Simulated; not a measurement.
BaSi: do energies and stresses tell the same story?

Method: DFT PBE, scalar-relativistic, plane waves, PAW.

Settings: cutoff 420 eV, Γ-centred mesh 10×10×10 on the computed 4-atom cell, Gaussian smearing of 0.10 eV; no spin polarisation.

Relaxed cell: Cmcm, a = 5.029 Å, b = 12.110 Å, c = 4.144 Å, α = 90.00°, β = 90.00°, γ = 90.00°, 4 atoms in the primitive cell. Whether it is the stable form of this composition wasn't checked.

Energies at zero smearing and pressures from the stress tensor, at volumes with shape and atoms relaxed:
| V (Å³/atom) | E − E(first) (meV/atom) | P (GPa) |
| --- | --- | --- |
| 27.758 | 0.00 | 5.44 |
| 28.704 | -27.08 | 3.77 |
| 29.651 | -44.97 | 2.32 |
| 30.597 | -54.91 | 1.08 |
| 31.543 | -58.04 | 0.01 |
| 32.489 | -55.42 | -0.88 |
| 33.436 | -48.15 | -1.55 |
| 34.697 | -33.24 | -2.12 |

Problem. Check P = −dE/dV between neighbouring volumes, and get the bulk modulus from the pressures alone.

Solution. With 1 eV/Å³ = 160.2 GPa:
| middle V (Å³/atom) | −ΔE/ΔV (GPa) | mean P (GPa) |
| --- | --- | --- |
| 28.231 | 4.585 | 4.603 |
| 29.177 | 3.029 | 3.045 |
| 30.124 | 1.682 | 1.699 |
| 31.070 | 0.531 | 0.543 |
| 32.016 | -0.445 | -0.436 |
| 32.963 | -1.231 | -1.217 |
| 34.067 | -1.892 | -1.836 |

The two differ by 0.06 GPa at most. The mean of two end pressures misses the average over a step by about ΔV² P″/12, up to 0.04 GPa here; with that taken off 0.02 GPa remains. Around V = 31.543 Å³/atom, the two neighbours give B = −V ΔP/ΔV = 31.543 × 1.96 / 1.893 = 32.6 GPa, against B0 = 31.0 GPa from the Birch–Murnaghan fit of the energies.

Cost: 9 runs of about 16 core-minutes in all, on Arm Neoverse V2 (shared hosts).